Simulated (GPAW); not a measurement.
The system is TiO.

```
Ti O
1.0
     4.08667    0.00000    0.00000
     0.00000    4.08667    0.00000
     0.00000    0.00000    4.08667
Ti O
3 3
Direct
  0.50000 0.00000 0.50000
  0.00000 0.50000 0.50000
  0.50000 0.50000 0.00000
  0.00000 0.00000 0.50000
  0.50000 0.00000 0.00000
  0.00000 0.50000 0.00000
```

The cell comes from a database or a generator and needn't be the stable form of this composition.

| Property | Result |
| --- | --- |
| Program | GPAW 26.7.0 |
| Task | relaxation of cell and atoms |
| Functional | PBEsol |
| Potentials or basis | PAW data sets generated in the run's folder for this functional |
| Cutoff | 800 eV |
| Basis | pw |
| k mesh | 5 × 5 × 5 |
| Occupations | fermi-dirac, width 0.05 eV |
| Spin | no spin polarisation |

At the start: pressure -7.1 GPa; volume 11.38 Å³/atom.

Where does the relaxation end?

Over 3 steps the energy falls by 7.8 meV/atom and the volume is 10.98 Å³/atom (-3.5 %); space group Pm-3m (No. 221, to 0.05 Å).

The path:
| step | energy change (eV) | largest force (eV/Å) | pressure (GPa) | volume (Å³) |
| --- | --- | --- | --- | --- |
| 1 | 0.0000 | 0.0000 | -7.14 | 68.25 |
| 2 | -0.0099 | 0.0000 | -6.43 | 68.00 |
| 3 | -0.0469 | 0.0000 | 0.29 | 65.88 |

Final structure:
```cif
data_structure
_symmetry_space_group_name_H-M 'P 1'
_symmetry_Int_Tables_number 1
_cell_length_a 4.0388
_cell_length_b 4.0388
_cell_length_c 4.0388
_cell_angle_alpha 90.000
_cell_angle_beta 90.000
_cell_angle_gamma 90.000
_cell_volume 65.88
loop_
_atom_site_label
_atom_site_type_symbol
_atom_site_fract_x
_atom_site_fract_y
_atom_site_fract_z
_atom_site_occupancy
Ti1 Ti 0.50000 0.00000 0.50000 1
Ti2 Ti 0.00000 0.50000 0.50000 1
Ti3 Ti 0.50000 0.50000 0.00000 1
O1 O 0.00000 0.00000 0.50000 1
O2 O 0.50000 0.00000 0.00000 1
O3 O 0.00000 0.50000 0.00000 1
```

Caveat: the real-space grid changes only in steps as the cell moves.

The PBEsol cell relaxation behind this (6 atoms in its input) needed 82 s on one thread of Arm Neoverse V2. The host was shared, so the time is rough.
